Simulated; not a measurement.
Here is a calculation.

The input input.yaml:

```yaml
crystal:
  lattice:
    - [4.6332671542, 0.0, 0.0]
    - [-2.3166335771, 4.012527058, 0.0]
    - [0.0, 0.0, 7.60243218]
  atoms:
    - { symbol: Te, position: [0.6666666667, 0.3333333333, 0.87463544] }
    - { symbol: Te, position: [0.3333333333, 0.6666666667, 0.37463544] }
    - { symbol: Cd, position: [0.6666666667, 0.3333333333, 0.50036456] }
    - { symbol: Cd, position: [0.3333333333, 0.6666666667, 0.00036456] }
hamiltonian:
  xc: lda
  pseudopotentials: { kind: paw }
kpoints:
  mp_grid: { grid: [7, 7, 4] }
  band_path:
    path:
      - [[0.0, 0.0, 0.0], [0.5, 0.0, 0.0], [0.3333333333, 0.3333333333, 0.0], [0.0, 0.0, 0.0], [0.0, 0.0, 0.5], [0.5, 0.0, 0.5], [0.3333333333, 0.3333333333, 0.5], [0.0, 0.0, 0.5]]
      - [[0.5, 0.0, 0.5], [0.5, 0.0, 0.0]]
      - [[0.3333333333, 0.3333333333, 0.0], [0.3333333333, 0.3333333333, 0.5]]
    npoints: 14
scf:
  occupations: { method: fermi_dirac, width: 0.05 }
  n_extra_bands: 10
output:
  forces: true
  stress: true
  eigenvalues: true
  fatbands: true
```

Potentials or basis: built-in PAW.

Run with:

```sh
$ dft run input.yaml --threads 2 --pin off --max-ram 5632MiB --backend cpu --events-out ev --progress --plain --runs-dir out
```

Question: What does it give for the band gap along the path?

Answer: 0.43 eV, direct.

Question: Predict the band gap on the k mesh.

Answer: 0.43 eV, direct.

Levels at the corners of the path, in eV from the valence-band top:
```tsv
point	band 34	band 35	band 36	band 37	band 38	band 39
Γ	-0.07	0.00	0.00	0.43	1.45	4.48
M	-1.76	-1.36	-0.74	2.34	2.47	3.99
K	-1.86	-1.86	-1.68	3.29	3.93	3.93
Γ	-0.07	0.00	0.00	0.43	1.45	4.48
A	-0.40	-0.40	-0.40	1.80	1.80	4.93
L	-1.37	-1.31	-1.31	2.09	2.09	3.74
H	-2.36	-1.11	-1.11	2.73	2.73	4.91
A	-0.40	-0.40	-0.40	1.80	1.80	4.93
L	-1.37	-1.31	-1.31	2.09	2.09	3.74
M	-1.76	-1.36	-0.74	2.34	2.47	3.99
K	-1.86	-1.86	-1.68	3.29	3.93	3.93
H	-2.36	-1.11	-1.11	2.73	2.73	4.91
```

Caveat: spin-orbit coupling is left out, which moves the levels of the heavy elements. Expect the measured gap to be larger: semilocal functionals such as LDA lack the derivative discontinuity.
